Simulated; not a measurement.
## BaO2: enthalpy against pressure

BaO2, I4/mmm, a = 3.835 Å, c = 6.924 Å. The structure is a Materials Project entry; whether it is the stable form wasn't checked. The program: PBE, PAW, 420 eV, Γ-centred 10×10×10 mesh on 3 atoms, Gaussian smearing 0.02 eV; no spin polarisation. Cell and atoms are relaxed at each pressure, and no other structure is tried, so the rows at high pressure may lie past a change of phase. y is the enthalpy over the state at zero pressure; there V0 = 16.975 Å³/atom. The pressures are the targets, met within 0.01 GPa.

```
P (GPa) y (eV/atom)
   -3.0      -0.3258
    0.0       0.0000
    3.0       0.3113
    8.0       0.8060
   15.0            ?
   30.0       2.7587
   60.0       5.0860
```

Q: Fit y = c1 P + c2 P² + c3 P³ to the other rows, say what c1 and c2 mean, and predict the missing value.

A: Least squares on the rows shown. y = 0.10534 P − 0.00055066 P² + 3.4620×10⁻⁶ P³. Since dH/dP = V, c1 is V0: 0.10534 eV/GPa × 160.2 = 16.875 Å³ against 16.975; c2 = −V0/(2B0) gives B0 = 96 GPa, where a Birch–Murnaghan fit to the volumes of the same runs (not shown) gives 66 GPa: a cubic over this range folds the higher terms into c2. Above P = −c2/(3 c3) = 53 GPa the cubic's slope, the volume, would rise with pressure, so the form fails there. At P = 15.0 the fit asked for gives 1.4679 eV/atom. The run gave 1.4605 eV/atom, so the fit is 0.0074 eV/atom too high, 0.14 % of the span of the series, against an rms of 0.0026 eV/atom on the fitted rows. With a term in P⁴ added, a fit to the same known rows predicts 1.4571 eV/atom, a smaller miss on the other side.

The mesh isn't the same in all rows (10×10×10, 12×12×12).

Timing: 14 of the runs behind this (inputs of 3 atoms) needed 3.9 to 28 s of wall time each (median 11 s), on one thread (processor not recorded). For example: PBE cell relaxation, 20 s. The program was a development build.
